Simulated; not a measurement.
**A series in space group Fm-3m**

All 4 crystals share space group Fm-3m (No. 225) and the same kinds of sites, 2 atoms in the primitive cell. They are database entries and needn't be the stable phases. The set is a selection: crystals with an unstable lattice, a very soft shear in a metal or doubtful stress slopes were left out. Cells are relaxed by PAW under the functional.

Quantity: elastic moduli (Hill averages, relaxed ions; θ_D from sound speeds over directions). Level: PBEsol, all-electron LAPW, scalar-relativistic.

```
crystal  cell (conventional)    k mesh  smearing (eV)
   ScAs          a = 5.410 Å  14×14×14           0.10
   SnAs          a = 5.715 Å  14×14×14           0.10
   ScBi          a = 5.940 Å  14×14×14           0.10
   LiBr          a = 5.412 Å     8×8×8           none
```

**Question.** Rank them by B, lowest first.
A. LiBr
B. ScBi
C. ScAs
D. SnAs

**Answer.** A (28.7 GPa), B (64.5 GPa), D (72.7 GPa), C (92.6 GPa).

All values:

| crystal | B (GPa) | G (GPa) | C11 (GPa) | C44 (GPa) | ν | θ_D (K) |
| --- | --- | --- | --- | --- | --- | --- |
| ScAs | 92.6 | 56.6 | 213 | 40.9 | 0.246 | 403 |
| SnAs | 72.7 | 42.8 | 166 | 30.4 | 0.254 | 283 |
| ScBi | 64.5 | 32.3 | 149 | 19.9 | 0.285 | 216 |
| LiBr | 28.7 | 18.9 | 52.2 | 19.9 | 0.229 | 278 |

Keep in mind: responses of metals move with mesh and smearing (ScAs, SnAs, ScBi); no spin-orbit coupling on heavy atoms (ScBi); the softest shear constant rests on one k mesh, and a soft shear can herald a distortion on cooling (ScBi).

Time and hardware: 4 timed runs behind this (PBEsol elastic-constant; inputs of 2 atoms) took 18 s to 7.5 min of wall time each, on one thread of various Arm Neoverse and Intel Xeon processors. Launch command of the longest: `dft run input.yaml --threads 1 --pin off --max-ram 2560MiB --backend cpu --events-out ev --progress --plain --runs-dir out`. The hosts were shared with other jobs. The program was a development build.
